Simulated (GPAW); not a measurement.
The system is Al.

```
CELL_PARAMETERS angstrom
0.00000 2.02481 2.02481
2.02481 0.00000 2.02481
2.02481 2.02481 0.00000
ATOMIC_POSITIONS crystal
Al 0.00000 0.00000 0.00000
```

* Program: GPAW 26.7.0
* Task: relaxation of cell and atoms
* Functional: PBEsol
* Dispersion: D3
* Potentials or basis: PAW data sets generated in the run's folder for this functional
* Cutoff: 600 eV
* Basis: pw
* k mesh: 11 × 11 × 11
* Occupations: fermi-dirac, width 0.05 eV
* Spin: no spin polarisation

At the start: pressure -3.3 GPa; volume 16.60 Å³/atom.

Question: How do energy, volume and symmetry change on relaxing?

Answer: Over 3 steps the energy falls by 7.3 meV/atom and the volume is 15.90 Å³/atom (-4.2 %); space group Fm-3m (No. 225, to 0.05 Å).

The path:
```csv
step,energy change (eV),largest force (eV/Å),pressure (GPa),volume (Å³)
1,0.0000,0.0000,-3.33,16.60
2,-0.0043,0.0000,-2.22,16.36
3,-0.0073,0.0000,0.13,15.90
```

Final structure:
```
Al
1.0
     0.00000    1.99590    1.99590
     1.99590    0.00000    1.99590
     1.99590    1.99590    0.00000
Al
1
Direct
  0.00000 0.00000 0.00000
```

The cell as given is a measured one (16.60 Å³/atom); PBEsol+D3 puts the equilibrium volume -4.2 % from it, thermal expansion not counted.

Caveat: the real-space grid changes only in steps as the cell moves; pairwise dispersion overbinds metals, which lowers pressure and volume.

Time and hardware: a run of the PBEsol+D3 cell relaxation behind this took 19 s of wall time on one thread of Arm Neoverse V1. The host was shared with other jobs, which can slow a run.
